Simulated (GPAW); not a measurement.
# Cs2AgBiBr6 (Fm-3m) in GPAW: a series of runs, part 2 of 2

GPAW 26.7.0. The steps go on from the part before.

## (3) Equation of state, PW91

Input file run.py:

```python
from ase.eos import EquationOfState
from ase.io import Trajectory, read
from ase.units import GPa
from gpaw import GPAW, PW, setup_paths

setup_paths.insert(0, '.')

atoms = read('Cs2AgBiBr6.cif')

traj = Trajectory('eos.traj', 'w')
volumes, energies = [], []
for x in [0.94, 0.96, 0.98, 1.0, 1.02, 1.04, 1.06]:
    a = atoms.copy()
    a.set_cell(atoms.cell * x**(1 / 3), scale_atoms=True)
    calc = GPAW(mode=PW(600),
                xc='GGA_X_PW91+GGA_C_PW91',
                kpts={'size': (3, 3, 3), 'gamma': True},
                occupations={'name': 'fermi-dirac', 'width': 0.05},
                nbands=73,
                convergence={'density': 1e-05, 'energy': 1e-05},
                maxiter=150,
                txt=f'eos-{x:.2f}.txt')
    a.calc = calc
    energies.append(a.get_potential_energy(force_consistent=True))
    volumes.append(a.get_volume())
    p = -a.get_stress()[:3].mean() / GPa
    calc.write(f'eos-{x:.2f}.gpw')
    traj.write(a)
    print(f'{x:.2f} {volumes[-1]:10.4f} A^3 {energies[-1]:14.6f} eV {p:9.3f} GPa', flush=True)

v0, e0, B = EquationOfState(volumes, energies, eos='birchmurnaghan').fit()
print(f'V0 = {v0:.4f} A^3, E0 = {e0:.6f} eV, B0 = {B / GPa:.2f} GPa')
```

Input file Cs2AgBiBr6.cif:

```cif
data_Cs2AgBiBr6
_cell_length_a 7.94236479
_cell_length_b 7.94236479
_cell_length_c 7.94236479
_cell_angle_alpha 60.00000000
_cell_angle_beta 60.00000000
_cell_angle_gamma 60.00000000
_space_group_name_H-M_alt 'P1'
_space_group_name_Hall 'P 1'
_space_group_IT_number 1
loop_
_space_group_symop_operation_xyz
'x,y,z'
loop_
_atom_site_label
_atom_site_type_symbol
_atom_site_symmetry_multiplicity
_atom_site_Wyckoff_symbol
_atom_site_fract_x
_atom_site_fract_y
_atom_site_fract_z
_atom_site_occupancy
Bi1 Bi 1 a 0.0000000000 0.0000000000 0.0000000000 1
Cs1 Cs 1 a 0.7500000000 0.7500000000 0.7500000000 1
Cs2 Cs 1 a 0.2500000000 0.2500000000 0.2500000000 1
Ag1 Ag 1 a 0.5000000000 0.5000000000 0.5000000000 1
Br1 Br 1 a 0.7494500000 0.7494500000 0.2505500000 1
Br2 Br 1 a 0.2505500000 0.2505500000 0.7494500000 1
Br3 Br 1 a 0.7494500000 0.2505500000 0.2505500000 1
Br4 Br 1 a 0.7494500000 0.2505500000 0.7494500000 1
Br5 Br 1 a 0.2505500000 0.7494500000 0.7494500000 1
Br6 Br 1 a 0.2505500000 0.7494500000 0.2505500000 1
```

Potentials or basis: PAW data sets generated in the run's folder for this functional, pw.

Run with:

```console
$ gpaw-setup -f GGA_X_PW91+GGA_C_PW91 Ag Bi Br Cs
$ OMP_NUM_THREADS=1 python run.py
```

The log of the run:

```text
__  _  _
 | _ |_)|_||  |
 |__||  | ||/\| - 26.7.0

Input parameters:
  mode=PW(ecut=600.0),
  convergence={'density': 1e-05, 'energy': 1e-05},
  kpts=MonkhorstPack(size=(3, 3, 3), gamma=True),
  maxiter=150,
  nbands=73,
  occupations=Occupations(name='fermi-dirac', width=0.05),
  xc=XC(name='GGA_X_PW91+GGA_C_PW91')

Diagonalizing LCAO Hamiltonian
Converting LCAO to pw mode

                              Br        Cs

                        Br       Br
                             Ag

                         Br       Br

                  Cs       Br

       Bi

Atoms  # Å, Bohr magnetons
|   | symbol |         x |        y |        z |    initial magnetic moments |
|---|--------|-----------|----------|----------|-----------------------------|
| 0 |     Bi |  0.000000 | 0.000000 | 0.000000 | ( 0.0000,  0.0000,  0.0000) |
| 1 |     Cs | 11.670345 | 6.737877 | 4.764399 | ( 0.0000,  0.0000,  0.0000) |
| 2 |     Cs |  3.890115 | 2.245959 | 1.588133 | ( 0.0000,  0.0000,  0.0000) |
| 3 |     Ag |  7.780230 | 4.491918 | 3.176266 | ( 0.0000,  0.0000,  0.0000) |
| 4 |     Br |  9.721009 | 5.612427 | 1.591627 | ( 0.0000,  0.0000,  0.0000) |
| 5 |     Br |  5.839452 | 3.371409 | 4.760905 | ( 0.0000,  0.0000,  0.0000) |
| 6 |     Br |  7.780230 | 2.250900 | 1.591627 | ( 0.0000,  0.0000,  0.0000) |
| 7 |     Br |  9.721009 | 3.371409 | 4.760905 | ( 0.0000,  0.0000,  0.0000) |
| 8 |     Br |  7.780230 | 6.732936 | 4.760905 | ( 0.0000,  0.0000,  0.0000) |
| 9 |     Br |  5.839452 | 5.612427 | 1.591627 | ( 0.0000,  0.0000,  0.0000) |

Unit cell  # Å
| periodic |        x |        y |        z |  lengths |    angles |
|----------|----------|----------|----------|----------|-----------|
|      yes | 7.780230 | 0.000000 | 0.000000 | 7.780230 | 60.000000 |
[... 226 lines left out ...]
maximum number of iterations: 150

SCF iterations
|iter     | |      energy | eigst |  dens |
|---------|-|-------------|-------|-------|
|iter:   1| |  -31.040333 | -0.05 |       |
|iter:   2| |  -30.939246 | -1.91 | -1.35 |
|iter:   3| |  -30.242242 | -1.83 | -1.40 |
|iter:   4| |  -30.087162 | -2.55 | -1.74 |
|iter:   5| |  -30.084359 | -3.61 | -2.08 |
|iter:   6| |  -30.085886 | -4.42 | -2.42 |
|iter:   7| |  -30.086093 | -5.29 | -3.12 |
|iter:   8| |  -30.086127c| -6.23 | -3.67 |
|iter:   9| |  -30.086129c| -7.18 | -4.38 |
|iter:  10| |  -30.086129c| -7.91c| -4.92 |
|iter:  11| |  -30.086129c| -8.31c| -5.64c|

Converged in 11 steps
Energy contributions relative to reference atoms: (reference = -1578680.232923)

Energy contributions:
  Kinetic:          92.301166
  Coulomb:         -84.914582
  Zero:             -1.683397
  External:          0.000000
  Xc:              -35.789316
  Entropy:          -0.000000
  Spinorbit:         0.000000
  ----------------------------
  Free energy:     -30.086129
  Extrapolated:    -30.086129

dipole moment: (-60.809000, -35.108093, -24.825170)  # |e|*Ang

Fermi level: 4.108
Eigenvalues  # (at kpt = [0.000, 0.000, 0.000])
| band index |      eig [eV] | occ [0-2] |
|------------|---------------|-----------|
|          0 |       -50.598 |     2.000 |
|        ... |               |           |
|         38 |         1.639 |     2.000 |
|         39 |         1.639 |     2.000 |
|         40 |         1.639 |     2.000 |
|         41 |         2.079 |     2.000 |
|         42 |         2.079 |     2.000 |
|         43 |         2.079 |     2.000 |
[... 8 lines left out ...]
|         52 |         8.546 |     0.000 |
|         53 |         8.671 |     0.000 |
|        ... |               |           |
|         72 |        13.158 |     0.000 |

Gap: 1.846 eV
Transition (v -> c):
  (s=0, k=1, n=45, [0.33, 0.33, -0.33]) -> (s=0, k=3, n=46, [0.33, 0.33, 0.33])
Direct/indirect transitions are different
Direct gap: 2.531 eV
Transition at: (s=0, k=1, n=45, [0.33, 0.33, -0.33])

Stress tensor  # eV/Ang^3
|         x |         y |         z |
|-----------|-----------|-----------|
| -0.025205 |  0.000000 | -0.000000 |
| -0.000000 | -0.025205 |  0.000000 |
| -0.000000 |  0.000000 | -0.025205 |

# Writing to eos-0.94.gpw (mode='')
```

stdout:

```text
0.94   333.0139 A^3     -30.086129 eV     4.038 GPa
0.96   340.0993 A^3     -30.246195 eV     3.194 GPa
0.98   347.1847 A^3     -30.370974 eV     2.440 GPa
1.00   354.2701 A^3     -30.464198 eV     1.766 GPa
1.02   361.3555 A^3     -30.529232 eV     1.163 GPa
1.04   368.4409 A^3     -30.569029 eV     0.624 GPa
1.06   375.5263 A^3     -30.586247 eV     0.141 GPa
<dir> UserWarning: The minimum volume of your fit is not in your volumes.  You may not have a minimum in your dataset!
  warnings.warn(
V0 = 377.9334 A^3, E0 = -30.587383 eV, B0 = 23.47 GPa
```

eos-0.96.txt:

```text
SCF iterations
|iter     | |      energy | eigst |  dens |
|---------|-|-------------|-------|-------|
|iter:   1| |  -31.259070 | -0.08 |       |
|iter:   2| |  -31.133559 | -1.93 | -1.34 |
|iter:   3| |  -30.389015 | -1.84 | -1.39 |
|iter:   4| |  -30.247061 | -2.55 | -1.74 |
|iter:   5| |  -30.244180 | -3.51 | -2.09 |
[... 52 lines left out ...]
Direct/indirect transitions are different
Direct gap: 2.521 eV
Transition at: (s=0, k=1, n=45, [0.33, 0.33, -0.33])

Stress tensor  # eV/Ang^3
|         x |         y |         z |
|-----------|-----------|-----------|
| -0.019934 |  0.000000 |  0.000000 |
|  0.000000 | -0.019934 |  0.000000 |
|  0.000000 |  0.000000 | -0.019934 |

# Writing to eos-0.96.gpw (mode='')
```

Wall time 13 min (1 thread of Arm Neoverse V1, shared host); peak memory 0.79 GiB.

What came out:

- Equilibrium volume: 37.79 Å³/atom (rough: see the caveat)
- Bulk modulus at fixed shape and positions: 23 GPa (rough)

Energy against volume, from the lowest point:
```tsv
volume (Å³/atom)	energy (meV/atom)
33.301	50.01
34.010	34.01
34.718	21.53
35.427	12.20
36.136	5.70
36.844	1.72
37.553	0.00
```

Caveat: the minimum lies near or beyond the end of the volumes run; the cell was scaled at fixed shape and fractional positions, which overstates the stiffness of a crystal with free parameters, most of all of layers and chains; spin-orbit coupling is left out, which moves the levels of the heavy elements.
